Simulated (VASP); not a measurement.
Here is a VASP 6.6.1 calculation.

Contents of run.py:

```python
from ase.calculators.vasp import Vasp
from ase.dft.bandgap import bandgap
from ase.io import read

atoms = read('MgTe.cif', primitive_cell=True, subtrans_included=False)
calc = Vasp(
    directory='calc',
    pp='PBE',
    setups='recommended',
    prec='Accurate',
    encut=520,
    ediff=1e-06,
    ismear=0,
    sigma=0.01,
    lreal=False,
    lasph=True,
    nelm=60,
    algo='Normal',
    isif=2,
    lwave=False,
    lcharg=False,
    metagga='R2SCAN',
    lhfcalc=True,
    aexx=0.1,
    lmixtau=True,
    precfock='Fast',
    kpts=[5, 5, 3],
    gamma=True,
)
atoms.calc = calc

print('energy (eV):', atoms.get_potential_energy())
print('free energy (eV):', atoms.get_potential_energy(force_consistent=True))
print('forces (eV/A):')
print(atoms.get_forces())
print('stress (eV/A^3, Voigt):', atoms.get_stress())
print('Fermi level (eV):', calc.get_fermi_level())
gap, top, bottom = bandgap(calc)
print('band gap (eV):', gap, 'from (spin, k, band)', top, 'to', bottom)
```

MgTe.cif

```cif
data_MgTe
_cell_length_a 4.52000000
_cell_length_b 4.52000000
_cell_length_c 7.33000000
_cell_angle_alpha 90.00000000
_cell_angle_beta 90.00000000
_cell_angle_gamma 120.00000000
_space_group_name_H-M_alt 'P6_3mc'
_space_group_name_Hall 'P 6c -2c'
_space_group_IT_number 186
loop_
_space_group_symop_operation_xyz
'x,y,z'
'x-y,x,z+1/2'
'-y,x-y,z'
'-x,-y,z+1/2'
'-x+y,-x,z'
'y,-x+y,z+1/2'
'y,x,z+1/2'
'x,x-y,z'
'x-y,-y,z+1/2'
'-y,-x,z'
'-x,-x+y,z+1/2'
'-x+y,y,z'
loop_
_atom_site_label
_atom_site_type_symbol
_atom_site_symmetry_multiplicity
_atom_site_Wyckoff_symbol
_atom_site_fract_x
_atom_site_fract_y
_atom_site_fract_z
_atom_site_occupancy
Te1 Te 2 b 0.6666666667 0.3333333333 0.8850000000 1
Mg1 Mg 2 b 0.6666666667 0.3333333333 0.5000000000 1
```

Potentials or basis: VASP PAW PBE potentials, release 64 (Te, Mg).

Command:

```console
$ python run.py
```

Q: Estimate the band gap on the k mesh.

A: 3.71 eV, direct.

Q: Estimate the pressure.

A: 1.4 GPa.

Forces in eV/Å, atoms in the order of the input:
```
Te   0.000  0.000 -0.240
Te   0.000  0.000 -0.240
Mg   0.000  0.000  0.240
Mg   0.000  0.000  0.240
```

Caveat: the PAW data sets were made with another functional, which shifts forces and pressure a little; spin-orbit coupling is left out, which moves the levels of the heavy elements; an odd mesh through Γ misses points on the zone boundary, where band edges often lie.

Cost: the r2SCANh single point behind this (4 atoms in its input) took 6.5 min of wall time on one MPI rank of Intel Xeon Platinum 8488C (Sapphire Rapids). The host was shared with other jobs, which can slow a run.
